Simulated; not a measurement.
# InTe: one crystal by all-electron and frozen-core methods

Does the method matter for InTe? The same cell, functional and mesh are run with full-potential LAPW, frozen-core PAW and all-electron PAW on datasets made for the crystal.

Computed with an electronic-structure code (DFT PBEsol, scalar-relativistic, unless a step's input says otherwise).

### 1 The starting structure

The structure is cubic, space group Pm-3m (No. 221). Conventional cell: a = 3.882 Å, b = 3.882 Å, c = 3.882 Å, α = 90.00°, β = 90.00°, γ = 90.00°. In (site symmetry m-3m) is surrounded by 8 Te at 3.36 Å. Te (site symmetry m-3m) is surrounded by 8 In at 3.36 Å.

As a file:

```
In Te
1.0
     3.88236    0.00000    0.00000
     0.00000    3.88236    0.00000
     0.00000    0.00000    3.88236
In Te
1 1
Direct
  0.00000 0.00000 0.00000
  0.50000 0.50000 0.50000
```

The cell is one relaxed in the Materials Project, used as it stands.

Atoms are numbered in the order of the input: In1, Te2.

### 2 Full-potential LAPW

File input.yaml:

```yaml
crystal:
  lattice:
    - [3.882356, 0.0, 0.0]
    - [0.0, 3.882356, 0.0]
    - [0.0, 0.0, 3.882356]
  atoms:
    - { symbol: In, position: [0.0, 0.0, 0.0] }
    - { symbol: Te, position: [0.5, 0.5, 0.5] }
kpoints:
  mp_grid: { grid: [11, 11, 11] }
  band_path:
    path:
      - [0.0, 0.0, 0.0]
      - [0.0, 0.5, 0.0]
      - [0.5, 0.5, 0.0]
      - [0.0, 0.0, 0.0]
      - [0.5, 0.5, 0.5]
      - [0.0, 0.5, 0.0]
      - [0.5, 0.5, 0.5]
      - [0.5, 0.5, 0.0]
    npoints: 14
scf:
  occupations: { method: fermi_dirac, width: 0.05 }
hamiltonian:
  xc: pbesol
  pseudopotentials: { kind: all_electron, lapw: { basis_error: 0.0005 } }
output:
  forces: true
  stress: true
  eigenvalues: true
  fatbands: true
  populations: true
  dos: { projected: true, de: 0.2, e_range: [-14, 8] }
```

On the command line:

```
dft run input.yaml --threads 1 --pin off --max-ram 2048MiB --backend cpu --events-out ev --progress --plain --runs-dir out
```

The program printed:

```text
In: projections on atomic orbitals take those of the free atom 1s2 2s2 2p6 3s2 3p6 3d10 4s2 4p6 4d10 5s2 5p1, of charge +0.00 (hamiltonian.pseudopotentials.projection_atoms)
Te: projections on atomic orbitals take those of the free atom 1s2 2s2 2p6 3s2 3p6 3d10 4s2 4p6 4d10 5s2 5p4, of charge +0.00 (hamiltonian.pseudopotentials.projection_atoms)
LAPW: plane waves up to 6.692 Å⁻¹, error target 5.0e-4 eV per atom; small_component_spin mean_spin; In in spheres of 1.709 Å, 21 of its electrons in bands, Dirac shells []; Te in spheres of 1.653 Å, 24 of its electrons in bands, Dirac shells []
Engine: dft
Pseudopotentials: kind: all_electron
Pseudopotential: In, LAPW, valence charge 21, Koelling and Harmon's equation, gaussian nucleus
Pseudopotential: Te, LAPW, valence charge 24, Koelling and Harmon's equation, gaussian nucleus
Functional definition: PBEsol
  exchange = pbesol_x
  correlation = pbesol_c
Crystal: 2 atoms, lattice volume = 58.518 Å³
Basis set: ecut = 170.6062736473788 eV, 305 PW (Γ), exchange–correlation at level 2
Bands: 27, of which v1, the nominal top of the filled ones, is band 23 counted from 1 (22 counted from 0)
Symmetry: 48 space group operations
Space group: Pm-3m (ITA 221), of the structure as read, at distance tolerance 3.9e-5 Å
k-points: 56 of 1331
Non-local potential: In, projectors of the file, none
Non-local potential: Te, projectors of the file, none
Initial density: superposition of atomic densities (chi_scale 0.1, normalization cell, long waves kept (reshape's long-wave potential 0.00 eV rms))
Initial wavefunctions: plane waves of lowest kinetic energy (no species holds an atomic orbital)
Functional: x = pbesol(κ = 0.804, μ = 0.12345679012345678), c = pbesol(β = 0.046)
iter 1 solved again at ethr=3.79e-4 eV; its pass at ethr=1.00e-1 eV (dr2=1.71e-1 eV) is discarded
SCF iter   1: F=—  HF=-344779.740145 eV  |F-HF|=—  |Δ(HF+E_count)|=         —  Δρ=1.06e-2  dr2=1.70e-1  ethr=3.79e-4  ⟨swp⟩=2.8  Hψ=9753  notcnv=0
preconditioner: auto → Kerker (q_TF=auto, 2.611 Å⁻¹)  [metal: Δε(μ)=0.034 eV  Ē_g=13.652 eV  σ=0.050 eV  W_gap=0.17  n_scr=18 (ndim 8)  ℏωp=21.2 eV  f_vac=0.000  D(μ)=1.40/eV (n_scr^D=6)]
SCF iter   2: F=—  HF=-344779.668817 eV  |F-HF|=—  |Δ(HF+E_count)|=   7.13e-2  Δρ=5.53e-3  dr2=4.58e-2  ethr=3.79e-4  ⟨swp⟩=2.0  Hψ=4817  notcnv=0
SCF iter   3: F=—  HF=-344779.661464 eV  |F-HF|=—  |Δ(HF+E_count)|=   7.35e-3  Δρ=3.66e-3  dr2=2.25e-2  ethr=1.02e-4  ⟨swp⟩=2.0  Hψ=4578  notcnv=0
SCF iter   4: F=—  HF=-344779.658130 eV  |F-HF|=—  |Δ(HF+E_count)|=   3.33e-3  Δρ=1.50e-3  dr2=3.87e-3  ethr=4.99e-5  ⟨swp⟩=2.0  Hψ=4578  notcnv=0
iter 5 solved again at ethr=4.13e-7 eV; its pass at ethr=8.60e-6 eV (dr2=1.86e-4 eV) is discarded
SCF iter   5: F=—  HF=-344779.658237 eV  |F-HF|=—  |Δ(HF+E_count)|=   1.07e-4  Δρ=3.96e-4  dr2=1.86e-4  ethr=4.13e-7  ⟨swp⟩=2.0  Hψ=7706  notcnv=0
SCF iter   6: F=—  HF=-344779.658204 eV  |F-HF|=—  |Δ(HF+E_count)|=   3.28e-5  Δρ=1.87e-4  dr2=2.42e-5  ethr=4.13e-7  ⟨swp⟩=2.0  Hψ=4581  notcnv=0
SCF iter   7: F=—  HF=-344779.658195 eV  |F-HF|=—  |Δ(HF+E_count)|=   8.73e-6  Δρ=1.00e-4  dr2=8.15e-6  ethr=5.37e-8  ⟨swp⟩=2.0  Hψ=4581  notcnv=0
SCF iter   8: F=—  HF=-344779.658196 eV  |F-HF|=—  |Δ(HF+E_count)|=   7.59e-7  Δρ=2.24e-5  dr2=2.89e-7  ethr=1.81e-8  ⟨swp⟩=2.0  Hψ=4583  notcnv=0
SCF iter   9: F=-344779.658196 eV  HF=-344779.658196 eV  |F-HF|=8.96e-9  |Δ(HF+E_count)|=   2.05e-7  Δρ=7.60e-6  dr2=4.63e-8  ethr=6.43e-10  ⟨swp⟩=3.0  Hψ=4675  notcnv=0
SCF 1 converged in 9 iterations: F = -344779.658196 eV  dr2 = 4.63e-8
NSCF: frozen V_eff on 99 k-points
SCF converged after 9 iterations
Free energy (F): -344779.658196 eV
Harris-Foulkes:  -344779.658196 eV  (|F-HF|=8.96e-9)
Internal energy: -344779.646036 eV  (E = F + TS)
E sigma→0 (E₀):  -344779.652116 eV
Entropy (-TS):   -0.012160 eV (-6.080 meV/atom)
Fermi energy:    11.970946 eV
--- Per-component energies (eV) ---
  E_band       = -1652.927417
  E_kinetic    = 363052.204558
  E_xc         = -8990.371417
  E_electrostatic = -698841.479176  (all electrons and nuclei)
  E_smearing   = -0.012160  (= −TS)
  E_closure    = 0.000000  (closes the sum)
  E_atoms      = -344773.028487  (free atoms, spherical and without spin; not in F)
  Σ components = -344779.658196   (vs F -344779.658196, Δ=0.00e0)
  Basis errors (estimates in eV, not in F): energy 1.3e-4 per atom: plane waves 1.2e-4 (6.3e-5 summed), levels above the bands 1.1e-59, relativity 3.2e-9, radial functions 9.8e-6, core shells 1.9e-10; eigenvalues (radial functions only) 5.6e-6; not estimated: angular momenta, meshes, grids; target (lapw.basis_error) 5.0e-4; muffin-tin radii In 1.709 Å, Te 1.653 Å
--- Forces (eV/Å), atoms counted from 1 ---
  atom   1  In    -0.00000000     0.00000000     0.00000000
  atom   2  Te     0.00000000     0.00000000     0.00000000
  max |Σ_I F_I| component: 1.91e-30 eV/Å
--- Stress (GPa, compression-positive) ---
       -2.675622       0.000000       0.000000
        0.000000      -2.675622       0.000000
        0.000000       0.000000      -2.675622
  P = ⅓ Tr σ = -2.6756 GPa (-26.756 kbar)
--- Band table (eV; the first three rows and the last of 56) ---
  k-point 0: bands = ["-146.9838", "-103.0630", "-97.0855", "-97.0855", "-97.0855", "-61.5864", "-61.5864", "-61.5864", "-24.5221", "-24.5221", "-24.5175", "-24.5175", "-24.5175", "-2.2913", "-2.2913", "-2.1986", "-2.1986", "-2.1986", "-0.0408", "8.7431", "10.7377", "10.7377", "10.7377", "16.1847", "16.1847", "19.1599", "19.1599"]
  k-point 1: bands = ["-146.9838", "-103.0630", "-97.0855", "-97.0855", "-97.0855", "-61.5864", "-61.5864", "-61.5864", "-24.5221", "-24.5216", "-24.5176", "-24.5176", "-24.5175", "-2.2908", "-2.2848", "-2.2015", "-2.2015", "-2.1984", "0.0173", "8.3514", "10.8098", "10.8098", "10.9071", "16.2491", "16.5701", "18.7721", "18.8661"]
  k-point 2: bands = ["-146.9838", "-103.0630", "-97.0855", "-97.0855", "-97.0855", "-61.5865", "-61.5864", "-61.5864", "-24.5221", "-24.5204", "-24.5179", "-24.5179", "-24.5175", "-2.2896", "-2.2675", "-2.2092", "-2.2092", "-2.1979", "0.1843", "7.5037", "11.0178", "11.0178", "11.2613", "16.4407", "16.9384", "18.1242", "18.1242"]
  k-point 55: bands = ["-146.9838", "-103.0630", "-97.0855", "-97.0855", "-97.0855", "-61.5867", "-61.5867", "-61.5867", "-24.5202", "-24.5202", "-24.5202", "-24.5134", "-24.5134", "-2.2790", "-2.2760", "-2.2760", "-2.1560", "-2.1560", "2.1728", "9.0464", "9.3621", "9.3621", "9.6329", "12.0700", "12.0700", "12.5248", "25.9356"]
--- Löwdin populations: 2 sites ---
  site symbol       q [e]
     0     In     49.0586
     1     Te     51.8811
  spilling = 0.000597 (of n_electrons = 101.000000)
```

It took 26 s on 1 thread of Arm Neoverse V2, shared host.

In short: pressure -2.68 GPa; no gap.

Levels at the path's labelled points, in eV from the Fermi level:

| point | band 20 | band 21 | band 22 | band 23 | band 24 | band 25 | band 26 |
| --- | --- | --- | --- | --- | --- | --- | --- |
| Γ | -3.23 | -1.23 | -1.23 | -1.23 | 4.21 | 4.21 | 7.19 |
| X | -6.68 | 0.01 | 0.01 | 1.47 | 1.50 | 3.87 | 3.87 |
| M | -4.29 | -4.29 | -3.97 | 0.46 | 5.05 | 5.05 | 5.58 |
| Γ | -3.23 | -1.23 | -1.23 | -1.23 | 4.21 | 4.21 | 7.19 |
| R | -2.57 | -2.57 | -2.57 | -2.35 | -0.05 | -0.05 | -0.05 |
| X | -6.68 | 0.01 | 0.01 | 1.47 | 1.50 | 3.87 | 3.87 |
| R | -2.57 | -2.57 | -2.57 | -2.35 | -0.05 | -0.05 | -0.05 |
| M | -4.29 | -4.29 | -3.97 | 0.46 | 5.05 | 5.05 | 5.58 |

States per cell in windows of 1 eV (zero at the Fermi level; grid of 0.20 eV, so sharp peaks spill over the borders):

| from | to | total | Te 5p | In 5p | In 5s |
| --- | --- | --- | --- | --- | --- |
| -10 | -9 | 0.16 | 0.00 | 0.00 | 0.00 |
| -9 | -8 | 0.00 | 0.00 | 0.00 | 0.00 |
| -8 | -7 | 0.00 | 0.00 | 0.00 | 0.00 |
| -7 | -6 | 0.18 | 0.08 | 0.01 | 0.09 |
| -6 | -5 | 1.07 | 0.40 | 0.10 | 0.50 |
| -5 | -4 | 0.66 | 0.23 | 0.09 | 0.29 |
| -4 | -3 | 0.81 | 0.48 | 0.23 | 0.07 |
| -3 | -2 | 1.28 | 0.77 | 0.29 | 0.17 |
| -2 | -1 | 1.41 | 0.92 | 0.22 | 0.22 |
| -1 | 0 | 1.46 | 1.08 | 0.15 | 0.19 |
| 0 | 1 | 1.09 | 0.64 | 0.18 | 0.22 |
| 1 | 2 | 0.51 | 0.14 | 0.29 | 0.05 |
| 2 | 3 | 0.93 | 0.16 | 0.63 | 0.02 |
| 3 | 4 | 1.48 | 0.32 | 0.92 | 0.04 |
| 4 | 5 | 1.48 | 0.25 | 0.92 | 0.03 |

(Continued in part 2 of 2.)
